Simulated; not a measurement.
## KCl (Sylvite): the effect of functional

The system is KCl (Sylvite).

```
K Cl
1.0
     0.00000    3.18788    3.18788
     3.18788    0.00000    3.18788
     3.18788    3.18788    0.00000
K Cl
1 1
Direct
  0.00000 0.00000 0.00000
  0.50000 0.50000 0.50000
```

The cell isn't the ideal one: volume scaled by 1.04.

Alike in all runs:

| Property | Result |
| --- | --- |
| Program | unnamed code |
| Task | single point |
| Potentials or basis | all-electron LAPW, scalar-relativistic |
| Cutoff | 136 eV (chosen from the basis error) |
| Basis error allowed | 0.001 eV/atom |
| k mesh | 7 × 7 × 7 |
| Occupations | fermi-dirac, width 0.05 eV |
| Spin | no spin polarisation |

| functional | gap on the mesh (eV) | pressure (GPa) |
| --- | --- | --- |
| LDA | ? | ? |
| PBEsol | 4.91 | -1.0 |
| r2SCAN | 5.69 | -0.7 |

**Question.** What does the run with functional LDA give?

**Answer.** gap on the mesh 4.62 eV; pressure -2.4 GPa.

Caveats: an odd mesh through Γ misses points on the zone boundary, where band edges often lie.

The runs don't all hold the same shells in valence.

Wall-clock times with 2 atoms in the input: LDA single point, 3.6 s; PBEsol single point, 3.9 s; r2SCAN single point, 4.5 s. They ran on one thread of Intel Xeon Platinum 8259CL (Skylake/Cascade Lake). This isn't a like-for-like benchmark. The hosts were shared, so the times are rough. The program was a development build.
